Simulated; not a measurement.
## Which crystals distort when shaken?

Calculated with a plane-wave PAW code (scalar-relativistic, PAW set soft_2), not measured. The perfect supercell of each relaxed crystal is shaken by about 0.04 Å and relaxed again at fixed cell, without symmetry. A gain in energy shows that the symmetric structure isn't a minimum at this level of theory; gains under about 1 meV an atom are noise of the supercell's mesh, and no gain tests only distortions that fit this supercell.

| crystal | space group | method | atoms in the supercell | energy gained (meV/atom) | largest move (Å) | notes |
| --- | --- | --- | --- | --- | --- | --- |
| Gd2SO2 | 164 | PBE | 20 | 0.0 | 0.00 | a b |
| SrHfO3 | 140 | PBEsol | 40 | 5.4 | 0.40 | – |
| SnO2 | 136 | PBE | 24 | 0.0 | 0.01 | – |
| SiC | 216 | PBE | 32 | 0.0 | 0.00 | – |
| Gd2TeO2 | 139 | PBE+U (Gd 5 eV) | 20 | ? | ? | b |
| CaWO4 | 88 | PBE | 24 | 0.0 | 0.00 | – |
| GaN | 186 | PBE | 36 | 0.0 | 0.00 | – |
| NaGdO2 | 141 | PBE+U (Gd 6 eV) | 16 | 0.0 | 0.01 | b |

Notes: a, Gd without a U keeps its half-filled shell, but its 4f levels lie too near the Fermi level; b, open f or d shells may hold a state above the lowest.

What does the calculation give for the withheld row?

energy gained (meV/atom): 0.0; largest move (Å): 0.01.

Which of them gain more than 2 meV an atom?

SrHfO3.

Run times: 38 timed runs behind this took 1.4 s to 4.1 min of wall time each (median 8.4 s), on 8 threads of various Arm Neoverse and Intel Xeon processors. Of these: PBEsol single point, 3.7 s; PBEsol relaxation, 2.4 min. This isn't a like-for-like benchmark. The hosts were shared, and the program was a development build.
